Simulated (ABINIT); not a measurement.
Set up this calculation in ABINIT 10.8.3 (patched build), as the native input.

```yaml
Task: single point
Functional: PBEsol
Potentials_or_basis: PseudoDojo NC SR PBEsol v0.4.1 standard
Cutoff: 1143 eV
k_mesh: 10 × 10 × 6
Occupations: fermi-dirac, width 0.05 eV
Spin: no spin polarisation
```

Crystal: TiNb.

```xyz
2
Lattice="1.6410 -2.3180 0.0000 1.6410 2.3180 0.0000 0.0000 0.0000 4.6459" Properties=species:S:1:pos:R:3 pbc="T T T"
Nb    0.0168   -0.0295   -0.0170
Ti    1.6758   -0.0268    2.3099
```

The cell comes from a database or a generator and needn't be the stable form of this composition.

The cell isn't the ideal one: atoms moved at random, drawn with an rms of 0.05 Å.

One way to write it, as run:

run.abi

```
# Pseudopotentials
pp_dirpath "./"
pseudos "Nb.upf, Ti.upf"

# Structure
acell 2.8401109569 2.8401109569 4.64594597 Angstrom
rprim
     0.5777958872    -0.8161812990     0.0000000000
     0.5777958872     0.8161812990     0.0000000000
     0.0000000000     0.0000000000     1.0000000000
ntypat 2
znucl 41 22
natom 2
typat 1 2
xred
     0.0114660000    -0.0012460000    -0.0036530000
     0.5163980000     0.5048320000     0.4971960000
chkprim 0
chksymtnons 0
tolsym 1.0e-6

# Plane-wave basis
ecut 1142.878222 eV

# k points
kptopt 1
ngkpt 10 10 6
nshiftk 1
shiftk 0.0 0.0 0.0

# Exchange and correlation
ixc -116133

# Bands and occupations
nband 17
occopt 3
tsmear 0.00183747

# SCF cycle
nstep 100
tolvrs 1.0e-10

# Output
iomode 3
prtwf 0
prtden 0
prteig 0
prtebands 0
```

Potentials or basis: PseudoDojo NC SR PBEsol v0.4.1 standard.

Command:

```console
$ abinit run.abi > log 2>&1
```

It gave:

The pressure is -5.7 GPa, the largest force is 0.058 eV/Å and the band gap on the k mesh is none (metal or under the smearing width). The valence electrons inside the program's atomic spheres are Nb 9.45; Ti 9.51.

It took 8.2 min on 1 thread of Arm Neoverse V2, with other jobs on the host, peak memory 0.31 GiB.
